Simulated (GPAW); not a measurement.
The system is ZrO2.

```
Zr O
1.0
     4.86771    0.00000    0.00000
     0.00000    4.86771    0.00000
     0.00000    0.00000    3.25880
Zr O
2 4
Direct
  0.50000 0.50000 0.50000
  0.00000 0.00000 0.00000
  0.30560 0.69440 0.00000
  0.80560 0.80560 0.50000
  0.19440 0.19440 0.50000
  0.69440 0.30560 0.00000
```

Measurements of this composition are mostly on another form, of space group No. 14.

Program: GPAW 26.7.0. Alike in all runs: potentials or basis the program's PAW data sets (release 1.2.1) made for this functional, pw; no spin polarisation; cell as given; k mesh 5 × 5 × 7.

Problem. Order these runs on this cell by their band gap on the k mesh, lowest first.
A. level RPBE; cutoff (eV) 550; smearing fermi-dirac 0.001 eV; response ecut 80 eV; maxiter 150; response k mesh 5 × 5 × 7; response bands 72; kernels ["RPA"]
B. level GLLB-SC; cutoff (eV) 550; smearing fermi-dirac 0.001 eV; response ecut 80 eV; maxiter 150; response k mesh 5 × 5 × 7; response bands 72; kernels ["RPA"]
C. level LDA; cutoff (eV) 600; smearing fermi-dirac 0.05 eV; maxiter 120

Solution. C (3.49 eV), A (3.67 eV), B (5.18 eV).

Caveats: an odd mesh through Γ misses points on the zone boundary, where band edges often lie; the long-wavelength limit can be off by several per cent where d states take part (some runs); a model potential gives levels but no total energy (some runs); response on these states lacks terms of the Hamiltonian (some runs).

Cost: 3 timed runs behind this (inputs of 6 atoms) took 77 s to 4.4 min of wall time each, on one thread of Arm Neoverse V1 or Arm Neoverse V2. For example: LDA single point, 77 s. The hosts were shared with other jobs.
